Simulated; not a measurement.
**Mg2PbO4: a run for the field gradients**

```yaml
crystal:
  lattice:
    - [5.363289, 0.0, 0.0]
    - [0.0, 9.773071, 0.0]
    - [0.0, 0.0, 3.186503]
  atoms:
    - { symbol: Mg, position: [0.054178, 0.317223, 0.0] }
    - { symbol: Mg, position: [0.445822, 0.817223, 0.0] }
    - { symbol: Mg, position: [0.554178, 0.182777, 0.0] }
    - { symbol: Mg, position: [0.945822, 0.682777, 0.0] }
    - { symbol: Pb, position: [0.0, 0.0, 0.5] }
    - { symbol: Pb, position: [0.5, 0.5, 0.5] }
    - { symbol: O, position: [0.173877, 0.796688, 0.5] }
    - { symbol: O, position: [0.265146, 0.047461, 0.0] }
    - { symbol: O, position: [0.234854, 0.547461, 0.0] }
    - { symbol: O, position: [0.326123, 0.296688, 0.5] }
    - { symbol: O, position: [0.673877, 0.703312, 0.5] }
    - { symbol: O, position: [0.765146, 0.452539, 0.0] }
    - { symbol: O, position: [0.734854, 0.952539, 0.0] }
    - { symbol: O, position: [0.826123, 0.203312, 0.5] }
kpoints:
  mp_grid: { grid: [5, 3, 8] }
scf:
  occupations: { method: fermi_dirac, width: 0.02 }
  max_iter: 50
hamiltonian:
  xc: pbe
  pseudopotentials: { kind: paw }
output:
  forces: true
  stress: true
  populations: true
  efg:
    quadrupole_moments_barn: { Mg: 0.1994, O: -0.02558 }
    contact_densities: true
basis:
  ecutwfc: "30 meV"
```

```sh
dft run input.yaml --threads 1 --pin off --max-ram 2560MiB --backend cpu --events-out ev --progress --plain --runs-dir out
```

Problem. Does this calculation finish, and if not, why?

Solution. The program refused the input. The input holds a cutoff in the wrong unit. The program says:

```
Error: inconsistent input (basis.ecutwfc, kpoints): the smallest per-k basis holds n_pw = 0 plane waves (k-point 1, counted from 0 among those solved) but the deck needs at least 59 band(s) per channel, and no run solves more bands than the smallest per-k basis has plane waves; raise basis.ecutwfc until the smallest per-k basis, which caps the automatic band count, holds at least 59 plane waves
```

Against a sound input the change was `basis.ecutwfc`: not typed → 30 meV; `scf.max_iter`: not typed → 50.

With the sound settings the run converges and gives V_zz (10²¹ V/m²) Mg 1.50 (η 0.90), Pb 10.38 (η 0.58), O7 4.83 (η 0.43), O8 -6.12 (η 0.27); a site carries the number of its first atom in the input. Spin–orbit coupling is left out, which by the program's warning shifts gradients at and beside Pb by some per cent, and by up to a factor of two.
